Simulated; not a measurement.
# K2OsCl4O2: one candidate structure, part 2 of 3

Aim: relax K2OsCl4O2 from this start, structure reported for this formula (I4/mmm, No. 139), and see where it ends.

DFT PBE, scalar-relativistic, plane waves, PAW. Earlier steps stand in the parts before.

### 3 A loose first relaxation

The input, input.yaml:

```yaml
crystal:
  lattice:
    - [-3.495, 3.495, 4.375]
    - [3.495, -3.495, 4.375]
    - [3.495, 3.495, -4.375]
  atoms:
    - { symbol: K, position: [0.75, 0.25, 0.5] }
    - { symbol: K, position: [0.25, 0.75, 0.5] }
    - { symbol: Os, position: [0.0, 0.0, 0.0] }
    - { symbol: Cl, position: [0.23, 0.23, 0.46] }
    - { symbol: Cl, position: [0.23, 0.77, 0.0] }
    - { symbol: Cl, position: [0.77, 0.77, 0.54] }
    - { symbol: Cl, position: [0.77, 0.23, 0.0] }
    - { symbol: O, position: [0.212, 0.212, 0.0] }
    - { symbol: O, position: [0.788, 0.788, 0.0] }
basis:
  ecutwfc: 420
kpoints:
  mp_grid: { grid: [4, 4, 4] }
hamiltonian:
  xc: pbe
scf:
  occupations: { method: gaussian, width: 0.1 }
  lower_state_search: "off"
output:
  forces: true
  stress: true
  eigenvalues: true
relax:
  adjacent_minimum: "off"
  f_tol: 0.04
  max_steps: 70
  cell: { stress_tol: 0.4 }
```

Launch:

```sh
$ dft run input.yaml --threads 1 --pin off --max-ram 2560MiB --backend cpu --events-out ev --progress --plain --runs-dir out
```

The program printed:

```text
Warning: RAYON_NUM_THREADS=1 ignored (pool sized by the plan → 1); use --threads N
Engine: dft, aarch64-unknown-linux-gnu
Pseudopotentials: kind: paw
Pseudopotential: K, paw, valence charge 9, recommended cutoff 420 eV (normal), K.paw
Pseudopotential: Os, paw, valence charge 16, recommended cutoff 420 eV (normal), Os.paw
Pseudopotential: Cl, paw, valence charge 7, recommended cutoff 420 eV (normal), Cl.paw
Pseudopotential: O, paw, valence charge 6, recommended cutoff 420 eV (normal), O.paw
Functional definition: PBE
  parameter kappa = 0.804
  parameter beta = 0.06672455060314922
  exchange = pbe_x(kappa = kappa, mu = beta*pi^2/3)
  correlation = pbe_c(beta = beta)
Crystal: 9 atoms, lattice volume = 213.763 Å³
Basis set: ecut = 420 eV, 4131 PW (Γ), exchange–correlation on 90×90×90 points (8 copies of the dense FFT grid, shifted against one another)
Bands: 46, of which v1, the nominal top of the filled ones, is band 37 counted from 1 (36 counted from 0)
Symmetry: 16 space group operations
Space group: I4/mmm (ITA 139), of the structure as read, at distance tolerance 6.0e-5 Å
k-points: 13 of 64
Non-local potential: K, projectors of the file, l = 0: 3, l = 1: 2, l = 2: 2
Non-local potential: Os, projectors of the file, l = 0: 3, l = 1: 2, l = 2: 2, l = 3: 1
Non-local potential: Cl, projectors of the file, l = 0: 2, l = 1: 2, l = 2: 2
Non-local potential: O, projectors of the file, l = 0: 2, l = 1: 2, l = 2: 1
PAW form: soft (Blöchl's): semilocal exchange-correlation on the pseudo side does not see the compensation charge
PAW one-centre angular grid: K, 110 points (default); XC on 64 Gauss nodes
PAW one-centre angular grid: Os, 590 points (default); XC on 64 Gauss nodes
PAW one-centre angular grid: Cl, 110 points (default); XC on 64 Gauss nodes
PAW one-centre angular grid: O, 110 points (default); XC on 64 Gauss nodes
Initial density: superposition of atomic densities (neutral atoms: chi_scale 0, normalization atom), corrected by the library's trained network
Initial wavefunctions: pseudopotential atomic-orbital guess
Functional: x = pbe(κ = 0.804, μ = 0.2195149727645171), c = pbe(β = 0.06672455060314922)
SCF iter   1: F=—  HF=-19918.848258 eV  |F-HF|=—  |Δ(HF+E_count)|=         —  Δρ=1.51e-3  dr2=3.39e-3  ethr=1.77e-3  ⟨swp⟩=8.4  Hψ=2562  notcnv=0  defer=15
preconditioner: auto → Resta (q_TF=auto, 2.286 Å⁻¹)  ε∞=3.6  [insulator: Δε(μ)=0.787 eV  Ē_g=12.291 eV  σ=0.100 eV  W_gap=1.00  n_scr=42 (ndim 8)  ℏωp=20.0 eV  f_vac=0.103  D(μ)=0.00/eV (n_scr^D=0)  ε∞_Penn≈3.6]
SCF iter   2: F=—  HF=-19918.849449 eV  |F-HF|=—  |Δ(HF+E_count)|=   1.19e-3  Δρ=8.14e-4  dr2=1.00e-3  ethr=4.58e-6  ⟨swp⟩=2.1  Hψ=1166  notcnv=0  defer=18
SCF iter   3: F=—  HF=-19918.849890 eV  |F-HF|=—  |Δ(HF+E_count)|=   4.41e-4  Δρ=7.48e-4  dr2=1.06e-3  ethr=1.35e-6  ⟨swp⟩=2.0  Hψ=943  notcnv=0  defer=18
SCF iter   4: F=—  HF=-19918.849927 eV  |F-HF|=—  |Δ(HF+E_count)|=   3.73e-5  Δρ=2.16e-4  dr2=1.28e-4  ethr=1.35e-6  ⟨swp⟩=2.0  Hψ=864  notcnv=0  defer=18
SCF iter   5: F=—  HF=-19918.849948 eV  |F-HF|=—  |Δ(HF+E_count)|=   2.07e-5  Δρ=4.56e-5  dr2=1.06e-5  ethr=1.73e-7  ⟨swp⟩=2.1  Hψ=701  notcnv=0  defer=18
SCF iter   6: F=—  HF=-19918.849866 eV  |F-HF|=—  |Δ(HF+E_count)|=   8.23e-5  Δρ=1.43e-5  dr2=7.76e-7  ethr=1.44e-8  ⟨swp⟩=2.0  Hψ=771  notcnv=0  defer=18
SCF iter   7: F=-19918.849866 eV  HF=-19918.849866 eV  |F-HF|=1.86e-8  |Δ(HF+E_count)|=   2.03e-7  Δρ=4.24e-6  dr2=5.93e-8  ethr=1.35e-10  ⟨swp⟩=11.3  Hψ=2913  notcnv=0
SCF 1 converged in 7 iterations: F = -19918.849866 eV  dr2 = 5.93e-8
relax step   1: F+E_penalty+E_count = -19918.84986587 eV  Δ(F+E_penalty+E_count) = +0.000e0 eV  max|allowed force component| = 3.350e0 eV/Å  Δτ_max = 0.0000 Å  P = +1.862 GPa  Ω = 213.763 Å³  (7 SCF iters, dr2 threshold 1.00e-7 eV, accepted)
Crystal: 9 atoms, lattice volume = 220.558 Å³
Basis set: ecut = 420 eV, 4283 PW (Γ), exchange–correlation on 90×90×90 points (8 copies of the dense FFT grid, shifted against one another)
Initial density: handed on by an earlier stage of this run
Initial wavefunctions: those handed on with the density
iter 1 solved again at ethr=1.66e-4 eV; its pass at ethr=3.10e-3 eV (dr2=1.23e-1 eV) is discarded
SCF iter   1: F=—  HF=-19919.776323 eV  |F-HF|=—  |Δ(HF+E_count)|=         —  Δρ=1.09e-2  dr2=1.19e-1  ethr=1.66e-4  ⟨swp⟩=2.2  Hψ=2984  notcnv=0
preconditioner: auto → Resta (q_TF=auto, 2.274 Å⁻¹)  ε∞=3.6  [insulator: Δε(μ)=1.474 eV  Ē_g=12.200 eV  σ=0.100 eV  W_gap=1.00  n_scr=42 (ndim 8)  ℏωp=19.7 eV  f_vac=0.110  D(μ)=0.00/eV (n_scr^D=0)  ε∞_Penn≈3.6]
SCF iter   2: F=—  HF=-19919.763792 eV  |F-HF|=—  |Δ(HF+E_count)|=   1.25e-2  Δρ=6.20e-3  dr2=5.38e-2  ethr=1.61e-4  ⟨swp⟩=2.0  Hψ=935  notcnv=0
SCF iter   3: F=—  HF=-19919.761535 eV  |F-HF|=—  |Δ(HF+E_count)|=   2.26e-3  Δρ=3.93e-3  dr2=3.19e-2  ethr=7.26e-5  ⟨swp⟩=2.0  Hψ=1051  notcnv=0
SCF iter   4: F=—  HF=-19919.757619 eV  |F-HF|=—  |Δ(HF+E_count)|=   3.92e-3  Δρ=5.66e-4  dr2=5.12e-4  ethr=4.31e-5  ⟨swp⟩=2.1  Hψ=857  notcnv=0
SCF iter   5: F=—  HF=-19919.757649 eV  |F-HF|=—  |Δ(HF+E_count)|=   2.97e-5  Δρ=9.55e-5  dr2=2.24e-5  ethr=6.92e-7  ⟨swp⟩=2.0  Hψ=810  notcnv=0
SCF iter   6: F=—  HF=-19919.757667 eV  |F-HF|=—  |Δ(HF+E_count)|=   1.77e-5  Δρ=2.29e-5  dr2=1.81e-6  ethr=3.03e-8  ⟨swp⟩=2.3  Hψ=870  notcnv=0
SCF iter   7: F=-19919.757669 eV  HF=-19919.757668 eV  |F-HF|=9.70e-8  |Δ(HF+E_count)|=   1.79e-6  Δρ=8.05e-6  dr2=1.91e-7  ethr=1.22e-9  ⟨swp⟩=10.1  Hψ=2692  notcnv=0
SCF 2 converged in 7 iterations: F = -19919.757669 eV  dr2 = 1.91e-7
relax step   2: F+E_penalty+E_count = -19919.75766856 eV  Δ(F+E_penalty+E_count) = -9.078e-1 eV  max|allowed force component| = 6.073e-1 eV/Å  Δτ_max = 0.1154 Å  P = +0.113 GPa  Ω = 220.558 Å³  energy of the carried Pulay correction = -5.046e-3 eV  (7 SCF iters, dr2 threshold 9.00e-7 eV, accepted)
Crystal: 9 atoms, lattice volume = 227.240 Å³
Basis set: ecut = 420 eV, 4411 PW (Γ), exchange–correlation on 90×90×90 points (8 copies of the dense FFT grid, shifted against one another)
iter 1 solved again at ethr=1.97e-5 eV; its pass at ethr=3.10e-3 eV (dr2=1.46e-2 eV) is discarded
SCF iter   1: F=—  HF=-19919.774001 eV  |F-HF|=—  |Δ(HF+E_count)|=         —  Δρ=3.19e-3  dr2=1.44e-2  ethr=1.97e-5  ⟨swp⟩=2.1  Hψ=2854  notcnv=0
preconditioner: auto → Resta (q_TF=auto, 2.263 Å⁻¹)  ε∞=3.5  [insulator: Δε(μ)=1.735 eV  Ē_g=12.191 eV  σ=0.100 eV  W_gap=1.00  n_scr=50 (ndim 8)  ℏωp=19.4 eV  f_vac=0.132  D(μ)=0.00/eV (n_scr^D=0)  ε∞_Penn≈3.5]
SCF iter   2: F=—  HF=-19919.772064 eV  |F-HF|=—  |Δ(HF+E_count)|=   1.94e-3  Δρ=1.92e-3  dr2=7.16e-3  ethr=1.94e-5  ⟨swp⟩=2.0  Hψ=973  notcnv=0
SCF iter   3: F=—  HF=-19919.771276 eV  |F-HF|=—  |Δ(HF+E_count)|=   7.88e-4  Δρ=1.13e-3  dr2=3.29e-3  ethr=9.67e-6  ⟨swp⟩=2.0  Hψ=996  notcnv=0
SCF iter   4: F=—  HF=-19919.770634 eV  |F-HF|=—  |Δ(HF+E_count)|=   6.43e-4  Δρ=2.21e-4  dr2=2.00e-4  ethr=4.45e-6  ⟨swp⟩=2.2  Hψ=794  notcnv=0
SCF iter   5: F=—  HF=-19919.770503 eV  |F-HF|=—  |Δ(HF+E_count)|=   1.30e-4  Δρ=9.56e-5  dr2=3.08e-5  ethr=2.70e-7  ⟨swp⟩=2.3  Hψ=978  notcnv=0
SCF iter   6: F=—  HF=-19919.770502 eV  |F-HF|=—  |Δ(HF+E_count)|=   1.58e-6  Δρ=2.96e-5  dr2=2.18e-6  ethr=4.17e-8  ⟨swp⟩=2.0  Hψ=845  notcnv=0
SCF iter   7: F=-19919.770503 eV  HF=-19919.770503 eV  |F-HF|=1.54e-7  |Δ(HF+E_count)|=   1.52e-6  Δρ=5.42e-6  dr2=8.66e-8  ethr=1.22e-9  ⟨swp⟩=8.8  Hψ=2464  notcnv=0
SCF 3 converged in 7 iterations: F = -19919.770503 eV  dr2 = 8.66e-8
relax step   3: F+E_penalty+E_count = -19919.77050330 eV  Δ(F+E_penalty+E_count) = -1.283e-2 eV  max|allowed force component| = 4.895e-1 eV/Å  Δτ_max = 0.0303 Å  P = +0.543 GPa  Ω = 227.240 Å³  energy of the carried Pulay correction = -9.856e-3 eV  (7 SCF iters, dr2 threshold 9.00e-7 eV, accepted)
Crystal: 9 atoms, lattice volume = 228.187 Å³
Basis set: ecut = 420 eV, 4419 PW (Γ), exchange–correlation on 90×90×90 points (8 copies of the dense FFT grid, shifted against one another)
iter 1 solved again at ethr=3.28e-6 eV; its pass at ethr=3.10e-3 eV (dr2=2.43e-3 eV) is discarded
SCF iter   1: F=—  HF=-19919.775437 eV  |F-HF|=—  |Δ(HF+E_count)|=         —  Δρ=1.28e-3  dr2=2.09e-3  ethr=3.28e-6  ⟨swp⟩=2.0  Hψ=2728  notcnv=0
preconditioner: auto → Resta (q_TF=auto, 2.261 Å⁻¹)  ε∞=3.5  [insulator: Δε(μ)=1.741 eV  Ē_g=12.153 eV  σ=0.100 eV  W_gap=1.00  n_scr=50 (ndim 8)  ℏωp=19.4 eV  f_vac=0.129  D(μ)=0.00/eV (n_scr^D=0)  ε∞_Penn≈3.5]
SCF iter   2: F=—  HF=-19919.775305 eV  |F-HF|=—  |Δ(HF+E_count)|=   1.31e-4  Δρ=8.13e-4  dr2=1.45e-3  ethr=2.83e-6  ⟨swp⟩=2.0  Hψ=1001  notcnv=0
SCF iter   3: F=—  HF=-19919.775116 eV  |F-HF|=—  |Δ(HF+E_count)|=   1.90e-4  Δρ=3.96e-4  dr2=1.44e-4  ethr=1.96e-6  ⟨swp⟩=2.0  Hψ=925  notcnv=0
SCF iter   4: F=—  HF=-19919.775056 eV  |F-HF|=—  |Δ(HF+E_count)|=   5.99e-5  Δρ=9.24e-5  dr2=1.19e-5  ethr=1.94e-7  ⟨swp⟩=2.4  Hψ=939  notcnv=0
SCF iter   5: F=—  HF=-19919.775056 eV  |F-HF|=—  |Δ(HF+E_count)|=   1.56e-7  Δρ=1.96e-5  dr2=1.66e-6  ethr=1.60e-8  ⟨swp⟩=2.2  Hψ=975  notcnv=0
SCF iter   6: F=-19919.775056 eV  HF=-19919.775056 eV  |F-HF|=1.89e-8  |Δ(HF+E_count)|=   1.09e-7  Δρ=5.16e-6  dr2=1.31e-7  ethr=1.22e-9  ⟨swp⟩=6.8  Hψ=2289  notcnv=0
SCF 4 converged in 6 iterations: F = -19919.775056 eV  dr2 = 1.31e-7
relax step   4: F+E_penalty+E_count = -19919.77505597 eV  Δ(F+E_penalty+E_count) = -4.553e-3 eV  max|allowed force component| = 1.433e-2 eV/Å  Δτ_max = 0.0114 Å  P = +0.009 GPa  Ω = 228.187 Å³  energy of the carried Pulay correction = -1.053e-2 eV  (6 SCF iters, dr2 threshold 9.00e-7 eV, accepted)
Basis set: ecut = 420 eV, 4419 PW (Γ), exchange–correlation on 96×96×96 points (8 copies of the dense FFT grid, shifted against one another)
Initial wavefunctions: pseudopotential atomic-orbital guess (no wavefunctions were taken with the density)
iter 1 solved again at ethr=1.42e-7 eV; its pass at ethr=3.10e-3 eV (dr2=1.05e-4 eV) is discarded
SCF iter   1: F=—  HF=-19919.787403 eV  |F-HF|=—  |Δ(HF+E_count)|=         —  Δρ=3.27e-4  dr2=3.37e-5  ethr=1.42e-7  ⟨swp⟩=3.1  Hψ=4349  notcnv=0
preconditioner: auto → Resta (q_TF=auto, 2.261 Å⁻¹)  ε∞=3.5  [insulator: Δε(μ)=1.726 eV  Ē_g=12.156 eV  σ=0.100 eV  W_gap=1.00  n_scr=50 (ndim 8)  ℏωp=19.4 eV  f_vac=0.128  D(μ)=0.00/eV (n_scr^D=0)  ε∞_Penn≈3.5]
SCF iter   2: F=—  HF=-19919.789097 eV  |F-HF|=—  |Δ(HF+E_count)|=   1.69e-3  Δρ=1.68e-4  dr2=2.29e-5  ethr=4.55e-8  ⟨swp⟩=2.0  Hψ=980  notcnv=0
SCF iter   3: F=—  HF=-19919.789514 eV  |F-HF|=—  |Δ(HF+E_count)|=   4.17e-4  Δρ=9.88e-5  dr2=9.83e-6  ethr=3.09e-8  ⟨swp⟩=2.1  Hψ=994  notcnv=0
SCF iter   4: F=—  HF=-19919.789678 eV  |F-HF|=—  |Δ(HF+E_count)|=   1.65e-4  Δρ=1.87e-5  dr2=1.68e-7  ethr=1.33e-8  ⟨swp⟩=2.0  Hψ=996  notcnv=0
SCF iter   5: F=—  HF=-19919.789610 eV  |F-HF|=—  |Δ(HF+E_count)|=   6.82e-5  Δρ=3.11e-6  dr2=1.33e-8  ethr=2.27e-10  ⟨swp⟩=2.0  Hψ=955  notcnv=0
SCF iter   6: F=-19919.789610 eV  HF=-19919.789610 eV  |F-HF|=1.09e-9  |Δ(HF+E_count)|=   5.20e-9  Δρ=4.75e-7  dr2=1.34e-9  ethr=7.78e-12  ⟨swp⟩=7.5  Hψ=2300  notcnv=0
SCF 5 converged in 6 iterations: F = -19919.789610 eV  dr2 = 1.34e-9
relax step   5: F+E_penalty+E_count = -19919.78961013 eV  Δ(F+E_penalty+E_count) = -1.455e-2 eV  max|allowed force component| = 1.450e-2 eV/Å  Δτ_max = 0.0000 Å  P = +0.109 GPa  Ω = 228.187 Å³  stress off target by 1.54e-1 GPa  SCF on the basis re-selected at this cell (its energy is not comparable with the rows above)  (6 SCF iters)
basis re-selected at this cell: Δ(F+E_penalty+E_count) = -1.455e-2 eV, ΔP = +0.099 GPa vs the last step (what re-selecting the basis moved, of the pressure what is left beyond the Pulay correction that the steps carried, after the strain that the cell walked since its last selection, with what the two solves' SCF thresholds leave and, on support functions, any second-order correction that the steps lacked; it is no measure of the basis error at this ecutwfc). The dense FFT grid was sized anew with the basis: this SCF ran on 48×48×48 points, the steps before it on 45×45×45, so part of this shift can come from that change (see relax.cell in the input reference). This SCF's stress stands 1.54e-1 GPa from its target on what of the cell is left free (relax.cell.stress_tol is 4.00e-1 GPa) and its largest allowed force component is 1.45e-2 eV/Å (relax.f_tol is 4.00e-2 eV/Å): within both
SCF converged after 6 iterations
Free energy (F): -19919.789610 eV
Harris-Foulkes:  -19919.789610 eV  (|F-HF|=1.09e-9)
Internal energy: -19919.789610 eV  (E = F + TS)
E sigma→0 (E₀):  -19919.789610 eV
Fermi energy:    3.831413 eV
--- Per-component energies (eV) ---
  E_band       = -789.858187
  E_kinetic    = 2052.473630
  E_local      = -6139.484526  (includes V_loc(G=0)·N_el)
  E_nonlocal   = 234.235186
  E_hartree    = 2334.966227
  E_xc         = -1108.531430
  E_vxc        = -1283.760418  (∫ρ·V_xc dr)
  E_paw        = -13526.687861  (= ΣΔE_a)
  E_vpaw       = -323.259964  (= ΣTr[D̂ρ^β])
  E_aug_tail   = 0.005101  (compensation charges beyond the density's cutoff)
  E_ewald      = -3766.765938
  E_smearing   = -0.000000  (= −TS)
  E_closure    = -0.000000  (closes the sum)
  Σ components = -19919.789610   (vs F -19919.789610, Δ=0.00e0)
--- Forces (eV/Å), atoms counted from 1 ---
  atom   1  K     -0.00000000     0.00000000     0.00000000
  atom   2  K      0.00000000     0.00000000     0.00000000
  atom   3  Os     0.00000000     0.00000000     0.00000000
  atom   4  Cl     0.00636939     0.00636939     0.00000000
  atom   5  Cl    -0.00636939     0.00636939    -0.00000000
  atom   6  Cl    -0.00636939    -0.00636939     0.00000000
  atom   7  Cl     0.00636939    -0.00636939    -0.00000000
  atom   8  O      0.00000000     0.00000000    -0.01449645
  atom   9  O      0.00000000     0.00000000     0.01449645
  max |Σ_I F_I| component: 4.34e-18 eV/Å
--- Stress (GPa, compression-positive) ---
        0.154088       0.000000       0.000000
        0.000000       0.154088      -0.000000
       -0.000000       0.000000       0.018317
  P = ⅓ Tr σ = 0.1088 GPa (1.088 kbar)
--- Band table (eV; the first three rows and the last of 13) ---
  k-point 0: bands = ["-84.2919", "-44.3611", "-43.3824", "-43.3824", "-25.7691", "-25.7649", "-15.5980", "-13.8565", "-11.5781", "-11.1111", "-11.1111", "-11.1107", "-9.3063", "-9.2650", "-9.2650", "-9.2543", "-9.2543", "-9.2308", "-2.5483", "-2.3682", "-2.3682", "-1.9395", "-1.4075", "-0.9633", "-0.6658", "-0.6658", "0.5001", "1.0851", "1.0851", "1.2977", "1.3762", "1.3762", "1.4997", "1.5527", "1.5527", "1.8656", "2.5447", "4.7206", "4.7206", "5.6265", "7.1378", "7.8076", "8.9749", "9.4386", "9.5067", "10.0288"]
  k-point 1: bands = ["-84.2919", "-44.3612", "-43.3824", "-43.3824", "-25.7688", "-25.7651", "-15.5971", "-13.8580", "-11.5382", "-11.1824", "-11.1359", "-11.1118", "-9.2699", "-9.2624", "-9.2526", "-9.2518", "-9.2289", "-9.2235", "-2.5832", "-2.3895", "-2.3235", "-1.7357", "-1.5737", "-0.8678", "-0.5849", "-0.4715", "0.5576", "0.9581", "0.9676", "0.9948", "1.2607", "1.3185", "1.3814", "1.4132", "1.5582", "1.5965", "2.7838", "4.7064", "4.8007", "5.3165", "7.5289", "8.3488", "9.4127", "9.8557", "10.0227", "10.1438"]
  k-point 2: bands = ["-84.2919", "-44.3612", "-43.3824", "-43.3824", "-25.7685", "-25.7654", "-15.5962", "-13.8595", "-11.4909", "-11.2272", "-11.1597", "-11.1456", "-9.2598", "-9.2527", "-9.2385", "-9.2326", "-9.2270", "-9.1937", "-2.6243", "-2.4110", "-2.2760", "-1.7318", "-1.4419", "-0.7427", "-0.5105", "-0.3235", "0.6107", "0.7030", "0.8028", "0.8728", "1.1284", "1.1853", "1.2628", "1.4146", "1.4271", "1.4689", "2.9666", "4.6938", "4.8828", "4.9680", "7.7188", "9.2500", "10.0760", "10.0966", "10.4377", "11.0415"]
  k-point 12: bands = ["-84.2919", "-44.3612", "-43.3824", "-43.3824", "-25.7679", "-25.7659", "-15.5929", "-13.8597", "-11.6225", "-11.1890", "-11.1890", "-11.0856", "-9.2410", "-9.2410", "-9.2223", "-9.1949", "-9.1846", "-9.1846", "-2.8005", "-2.2764", "-2.2764", "-1.6086", "-1.4147", "-1.1516", "-0.5078", "-0.5078", "0.2837", "0.8747", "0.9049", "0.9049", "1.0916", "1.4016", "1.4016", "1.4096", "1.4096", "1.8122", "2.4421", "4.8888", "4.8888", "5.6155", "6.6285", "9.9526", "10.4620", "10.6447", "10.6447", "11.0446"]
--- Relaxed structure (4 steps of the walk, 4 accepted, 1 SCFs on fresh bases) ---
  F+E_penalty+E_count = -19919.78961013 eV   max|allowed force component| = 1.450e-2 eV/Å   (the final SCF, on the basis selected at the relaxed cell)
  cell:  # Å, volume = 228.1869 Å³
    - [-3.583994385088921, 3.583994385088921, 4.441156464378979]
    - [3.583994385088921, -3.583994385088921, 4.441156464378979]
    - [3.583994385088921, 3.583994385088921, -4.441156464378979]
  atoms:
    - { symbol: K, position: [0.75, 0.25000000000000006, 0.5] }
    - { symbol: K, position: [0.25000000000000006, 0.75, 0.5] }
    - { symbol: Os, position: [-3.160768041997129e-19, 2.354169093519704e-19, -5.652810563904682e-19] }
    - { symbol: Cl, position: [0.23813633779939608, 0.23813633779939608, 0.47627267559879216] }
    - { symbol: Cl, position: [0.23813633779939614, 0.7618636622006039, 0.0] }
    - { symbol: Cl, position: [0.7618636622006039, 0.7618636622006039, 0.5237273244012078] }
    - { symbol: Cl, position: [0.7618636622006039, 0.23813633779939614, 0.0] }
    - { symbol: O, position: [0.1966617571972661, 0.1966617571972661, -5.65281056390469e-19] }
    - { symbol: O, position: [0.8033382428027339, 0.8033382428027339, -5.652810563904685e-19] }
```

Wall time 77 s (1 thread of Arm Neoverse N1, shared host); peak memory 0.51 GiB.

The steps of the relaxation:

```
step  E - E(step 1) (eV/cell)  largest force component (eV/Å)  pressure (GPa)  volume (Å³)
   1                   0.0000                          3.3498            1.86       213.76
   2                  -0.9078                          0.6073            0.11       220.56
   3                  -0.9206                          0.4895            0.54       227.24
   4                  -0.9252                          0.0143            0.01       228.19
   5                  -0.9397                          0.0145            0.11       228.19
```

Step 1 is the start. Step 5 repeats the geometry before it on a plane-wave basis chosen anew for that cell, so its energy need not be comparable with the rows above.

Lengths and angles in the start's conventional setting:

|  | before | after | change |
| --- | --- | --- | --- |
| a (Å) | 6.990 | 7.168 | +2.5 % |
| b (Å) | 6.990 | 7.168 | +2.5 % |
| c (Å) | 8.750 | 8.882 | +1.5 % |
| volume (Å³/atom) | 23.75 | 25.35 | +6.7 % |
| shortest distance (Å) | 1.855 | 1.747 | -5.8 % |
| space group (0.01 Å) | I4/mmm | I4/mmm | same |

The run keeps the 16 symmetry operations of the start, so it could not have lowered the symmetry.

(Continued in part 3 of 3.)
